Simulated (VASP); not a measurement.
# Self-consistent run: which plane-wave cutoff (eV) is enough?

VASP 6.6.1, self-consistent run. Wanted: stress within 0.2 GPa.

How a row was found: one setting at a time is tightened, the rest of the input stays as it is, and the loosest value from which all tighter runs agree with the tightest within half of the tolerance is taken.

| Material | Functional | Plane-wave cutoff (eV) |
|---|---|---|
| Ba (P4/mmm) | RPBE | 180 |
| Cs (P-3m1) | AM05 | 220 |
| K (I4/mmm) | PBEsol | 260 |
| Ba (I4/mmm) | LDA | 280 |
| MoSe₂ (P3m1) | optB88-vdW | 510 |
| Rh (I4/mmm) | PBE | 510 |
| Lu (I4/mmm) | PBEsol | 540 |
| MoS₂ (R3m) | vdW-DF2 | 550 |

## The tuned input of one series: MoSe₂ (P3m1), self-consistent run

OptB88-vdW; PAW potentials Mo_sv, Se (PBE set).

INCAR:
```
SYSTEM = MoSe2
  GGA = BO
  LUSE_VDW = .True.
  AGGAC = 0.0
  PARAM1 = 0.1833333333
  PARAM2 = 0.22
  ISMEAR = 0
  SIGMA = 0.03
  LWAVE = .False.
  LCHARG = .False.
  ISIF = 2
  PREC = SingleN
  LASPH = .True.
  LREAL = .False.
  ALGO = Normal
  EDIFF = 1E-5
  NELM = 120
  GGA_COMPAT = .False.
  ENCUT = 510
  EFERMI = MIDGAP
  NBANDS = 27
  ADDGRID = .False.
```

KPOINTS:
```
Automatic mesh
0
Gamma
  5 5 2
  0 0 0
```

POSCAR:
```
MoSe2
1.0
    3.2880000000      0.0000000000      0.0000000000
   -1.6440000000      2.8474915276      0.0000000000
    0.0000000000      0.0000000000     12.7710000000
Mo Se
2 4
Direct
    0.6666666700      0.3333333300      0.7500000000
    0.3333333300      0.6666666700      0.2500000000
    0.6666666700      0.3333333300      0.3750000000
    0.3333333300      0.6666666700      0.8750000000
    0.6666666700      0.3333333300      0.1250000000
    0.3333333300      0.6666666700      0.6281007800
```

Commands:
```
cat potpaw_PBE.64/Mo_sv/POTCAR potpaw_PBE.64/Se/POTCAR > POTCAR
mpirun -np 1 vasp_std > vasp.out
```

Wall times: RPBE relaxation, 6.3 min on one MPI rank; AM05 relaxation (2 atoms), 10 min on 2 MPI ranks; PBE relaxation, 31 min on one MPI rank; LDA relaxation with spin-orbit coupling, 33 min on one MPI rank; optB88-vdW relaxation (6 atoms), 43 min on one MPI rank; PBEsol relaxation (2 runs), 21 to 93 min each on 1 to 2 MPI ranks; vdW-DF2 relaxation (3 atoms), 87 min on 2 MPI ranks. They ran on Intel Xeon 6975P-C (Granite Rapids) or Intel Xeon Platinum 8259CL (Skylake/Cascade Lake). The times give a sense of scale, and aren't a controlled comparison. The hosts were shared, so the times are rough.
